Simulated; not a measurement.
# BaO: response to a displaced atom

BaO is deformed so: atom 1 (Ba) moved by (0.000, 0.000, 0.080) Å. What stress and forces result, by LAPW, PAW and all-electron datasets made for the crystal?

Method: DFT PBE, scalar-relativistic.

## Step 1: The starting structure

The structure is cubic, space group Fm-3m (No. 225). Conventional cell: a = 5.500 Å, b = 5.500 Å, c = 5.500 Å, α = 90.00°, β = 90.00°, γ = 90.00°. Ba (site symmetry m-3m) is surrounded by 6 O at 2.75 Å. O (site symmetry m-3m) has 6 Ba at 2.75 Å as nearest neighbours.

Coordinates:

```
Ba O
1.0
     0.00000    2.75000    2.75000
     2.75000    0.00000    2.75000
     2.75000    2.75000    0.00000
Ba O
1 1
Cartesian
  0.0000 0.0000 0.0000
  2.7500 2.7500 2.7500
```

Atoms are numbered in the order of the input: Ba1, O2.

## Step 2: The deformed structure

Space group Fm-3m before, I4mm after.

## Step 3: Full-potential LAPW

Contents of input.yaml:

```yaml
crystal:
  lattice:
    - [0.0, 2.75, 2.75]
    - [2.75, 0.0, 2.75]
    - [2.75, 2.75, 0.0]
  atoms:
    - { symbol: Ba, position: [0.0145454545, 0.0145454545, -0.0145454545] }
    - { symbol: O, position: [0.5, 0.5, 0.5] }
kpoints:
  mp_grid: { grid: [9, 9, 9] }
scf:
  occupations: { method: fermi_dirac, width: 0.02 }
hamiltonian:
  xc: pbe
  pseudopotentials: { kind: all_electron, lapw: { basis_error: 0.001 } }
output:
  forces: true
  stress: true
  eigenvalues: true
```

What it wrote, shortened:

```text
LAPW: plane waves up to 7.435 Å⁻¹, error target 1.0e-3 eV per atom; small_component_spin mean_spin; O in spheres of 1.249 Å, 6 of its electrons in bands, Dirac shells []; Ba in spheres of 1.421 Å, 28 of its electrons in bands, Dirac shells []
[...]
Pseudopotentials: kind: all_electron
Pseudopotential: Ba, LAPW, valence charge 28, Koelling and Harmon's equation, gaussian nucleus
Pseudopotential: O, LAPW, valence charge 6, Koelling and Harmon's equation, gaussian nucleus
Functional definition: PBE
[...]
Crystal: 2 atoms, lattice volume = 41.594 Å³
Basis set: ecut = 210.60056085243997 eV, 283 PW (Γ), exchange–correlation at level 2
Bands: 21, of which v1, the nominal top of the filled ones, is band 17 counted from 1 (16 counted from 0)
Symmetry: 8 space group operations
Space group: I4mm (ITA 107), of the structure as read, at distance tolerance 3.5e-5 Å
k-points: 75 of 729 (time reversal used)
[...]
SCF iter   1: F=—  HF=-223425.712121 eV  |F-HF|=—  |Δ(HF+E_count)|=         —  Δρ=6.78e-2  dr2=3.36e0  ethr=9.89e-3  ⟨swp⟩=2.0  Hψ=10746  notcnv=0
[...]
the basis was enlarged: its passes take 108.4 KiB over the memory plan, 1 of 1 planned eigensolver slots
[...]
SCF iter   9: F=-223423.217729 eV  HF=-223423.217729 eV  |F-HF|=1.59e-7  |Δ(HF+E_count)|=   1.52e-6  Δρ=1.14e-5  dr2=5.55e-8  ethr=1.22e-9  ⟨swp⟩=3.0  Hψ=5524  notcnv=0
[...]
SCF converged after 9 iterations
Free energy (F): -223423.217729 eV
[...]
E sigma→0 (E₀):  -223423.217729 eV
Fermi energy:    12.693672 eV
[...]
--- Forces (eV/Å), atoms counted from 1 ---
  atom   1  Ba    -0.00000000     0.00000000    -0.04785467
  atom   2  O      0.00000000     0.00000000     0.04788759
[...]
--- Stress (GPa, compression-positive) ---
        2.968532       0.000000       0.000000
        0.000000       2.968532       0.000000
        0.000000       0.000000       3.375560
  P = ⅓ Tr σ = 3.1042 GPa (31.042 kbar)
--- Band table (eV; the first three rows and the last of 75) ---
  k-point 0: bands = ["-223.6241", "-160.7466", "-160.7466", "-160.7463", "-69.5382", "-69.5379", "-69.5379", "-69.5274", "-69.5270", "-14.1325", "-3.4052", "1.3943", "1.3943", "1.3955", "11.1522", "11.1522", "11.1597", "15.3687", "16.4182", "16.4371", "16.4371"]
[...]
```

Wall time 13 s (1 thread, shared host).

This run gives: pressure 3.10 GPa; gap on the k mesh 2.05 eV (an odd mesh misses the zone boundary); largest force 0.048 eV/Å.

## Step 4: Frozen-core PAW

Changes to input.yaml since step 3:

```diff
@@ -14,3 +14,3 @@
   xc: pbe
-  pseudopotentials: { kind: all_electron, lapw: { basis_error: 0.001 } }
+  pseudopotentials: { kind: paw }
 output:
@@ -19 +19,2 @@
   eigenvalues: true
+  efg: { contact_densities: true }
```

What it wrote, shortened:

```text
Ba: output.efg is read without spin–orbit coupling, which moves field gradients at and beside such atoms by some per cent and up to a factor of two; PAW files take it under magnetization.noncollinear and magnetization.spin_orbit
[...]
Pseudopotentials: kind: paw
Pseudopotential: Ba, paw, valence charge 10, recommended cutoff 420 eV (normal)
Pseudopotential: O, paw, valence charge 6, recommended cutoff 420 eV (normal)
[... 1 set-up line as earlier in the session ...]
[...]
Crystal: 2 atoms, lattice volume = 41.594 Å³
Basis set: ecut = 420 eV, 869 PW (Γ), exchange–correlation on 54×54×54 points (8 copies of the dense FFT grid, shifted against one another)
Bands: 12, of which v1, the nominal top of the filled ones, is band 8 counted from 1 (7 counted from 0)
[... 2 set-up lines as earlier in the session ...]
[...]
Fermi energy:    9.890984 eV
[...]
--- Forces (eV/Å), atoms counted from 1 ---
  atom   1  Ba    -0.00000000     0.00000000    -0.04784948
  atom   2  O      0.00000000     0.00000000     0.04786674
[...]
--- Stress (GPa, compression-positive) ---
        2.957857       0.000000       0.000000
        0.000000       2.957857       0.000000
        0.000000       0.000000       3.366394
  P = ⅓ Tr σ = 3.0940 GPa (30.940 kbar)
--- PAW observables at the nuclei: V_zz in 10²¹ V/m², potentials from the cell's mean, atoms counted from 1 ---
  atom   1  Ba V_zz =    -0.187378   η = 0.0000   by run symmetry: allowed
            electrostatic potential = -9626.268734 V   contact ρ = 2065465.886124 e/Å³
  atom   2  O  V_zz =    -0.113195   η = 0.0000   by run symmetry: allowed
            electrostatic potential = -627.938312 V   contact ρ = 2158.228872 e/Å³
--- Band table (eV; the first three rows and the last of 75) ---
  k-point 0: bands = ["-16.9321", "-6.2100", "-1.4066", "-1.4066", "-1.4055", "8.3478", "8.3478", "8.3554", "12.5652", "13.6164", "13.6352", "13.6352"]
[...]
```

Run time: 3.9 s. Hardware: 1 thread, shared host.

Result: pressure 3.09 GPa; gap on the k mesh 2.05 eV (an odd mesh misses the zone boundary); largest force 0.048 eV/Å; Vzz Ba1 -0.19 (η = 0.00), O2 -0.11 (η = 0.00) (10²¹ V/m²).

## Step 5: All-electron PAW on datasets made for the crystal

Changes to input.yaml since step 4:

```diff
@@ -14,3 +14,3 @@
   xc: pbe
-  pseudopotentials: { kind: paw }
+  pseudopotentials: { kind: all_electron, datasets: crystal }
 output:
```

What it wrote, shortened:

```text
[...]
Ba: output.efg is read without spin–orbit coupling, which moves field gradients at and beside such atoms by some per cent and up to a factor of two; PAW files take it under magnetization.noncollinear and magnetization.spin_orbit
[...]
[... 1 set-up line as earlier in the session ...]
Pseudopotential: Ba, paw, valence charge 10, recommended cutoff 320 eV (normal), Koelling and Harmon's equation, gaussian nucleus
Pseudopotential: O, paw, valence charge 6, recommended cutoff 320 eV (normal), Koelling and Harmon's equation, gaussian nucleus
[... 1 set-up line as earlier in the session ...]
[...]
Crystal: 2 atoms, lattice volume = 41.594 Å³
Basis set: ecut = 320 eV, 537 PW (Γ), exchange–correlation on 48×48×48 points (8 copies of the dense FFT grid, shifted against one another)
Bands: 12, of which v1, the nominal top of the filled ones, is band 8 counted from 1 (7 counted from 0)
[... 1 set-up line as earlier in the session ...]
[...]
--- Forces (eV/Å), atoms counted from 1 ---
  atom   1  Ba     0.00000000    -0.00000000    -0.04789622
  atom   2  O      0.00000000     0.00000000     0.04789191
[...]
--- Stress (GPa, compression-positive) ---
        2.965206       0.000000       0.000000
        0.000000       2.965206       0.000000
        0.000000       0.000000       3.371807
  P = ⅓ Tr σ = 3.1007 GPa (31.007 kbar)
--- PAW observables at the nuclei: V_zz in 10²¹ V/m², potentials from the cell's mean, atoms counted from 1 ---
  atom   1  Ba V_zz =    -0.193350   η = 0.0000   by run symmetry: allowed
            electrostatic potential = -9626.165026 V   contact ρ = 2065105.414332 e/Å³
  atom   2  O  V_zz =    -0.112541   η = 0.0000   by run symmetry: allowed
            electrostatic potential = -627.998702 V   contact ρ = 2158.752643 e/Å³
--- Band table (eV; the first three rows and the last of 75) ---
  k-point 0: bands = ["-14.1325", "-3.4052", "1.3944", "1.3944", "1.3955", "11.1521", "11.1521", "11.1597", "15.3685", "16.4183"]
[...]
```

Run time: 12 s. Hardware: 1 thread, shared host.

Read from it: pressure 3.10 GPa; gap on the k mesh 2.04 eV (an odd mesh misses the zone boundary); largest force 0.048 eV/Å; Vzz Ba1 -0.19 (η = 0.00), O2 -0.11 (η = 0.00) (10²¹ V/m²).

## Step 6: Stress and forces compared

Stress (GPa, compression positive):

```tsv
method	xx	yy	zz	yz	xz	xy
LAPW	2.97	2.97	3.38	0.00	0.00	0.00
PAW	2.96	2.96	3.37	0.00	0.00	0.00
crystal datasets	2.97	2.97	3.37	0.00	0.00	0.00
```

Forces (eV/Å):

```tsv
atom	LAPW x	LAPW y	LAPW z	PAW x	PAW y	PAW z	crystal datasets x	crystal datasets y	crystal datasets z
Ba1	0.000	0.000	-0.048	0.000	0.000	-0.048	0.000	0.000	-0.048
O2	0.000	0.000	0.048	0.000	0.000	0.048	0.000	0.000	0.048
```

| method | pressure (GPa) | gap on the k mesh (eV) | largest force (eV/Å) | Vzz Ba1 (10²¹ V/m²) | Vzz O2 (10²¹ V/m²) | SCF cycles, all passes | time |
| --- | --- | --- | --- | --- | --- | --- | --- |
| LAPW | 3.10 | 2.05 | 0.048 | – | – | 9 | 13 s |
| PAW | 3.09 | 2.05 | 0.048 | -0.19 | -0.11 | 7 | 3.9 s |
| crystal datasets | 3.10 | 2.04 | 0.048 | -0.19 | -0.11 | 12 | 12 s |

## Step 7: Outcome

| quantity | value |
| --- | --- |
| pressure | LAPW 3.10, PAW 3.09, crystal datasets 3.10 GPa |
| largest shear or deviatoric stress (LAPW) | 0.27 GPa |
| force on Ba1 along the move | -0.048 eV/Å |

What this shows: The force on Ba1 points against the move, a stiffness of 0.60 eV/Å² with all periodic images moving together. No run of the undeformed cell stands beside it, so the pressure holds what the given cell had before the change. PAW: stress within 0.01 GPa of LAPW, forces within 1 meV/Å. Crystal datasets: stress within 0.01 GPa of LAPW, forces within 1 meV/Å. Spin-orbit coupling is left out, though the cell holds Ba; in elements this heavy it can shift bands and gaps by tenths of an eV.

The gaps are Kohn-Sham values of a semilocal functional, not quasiparticle or optical gaps. Such gaps usually fall short of the measured ones.
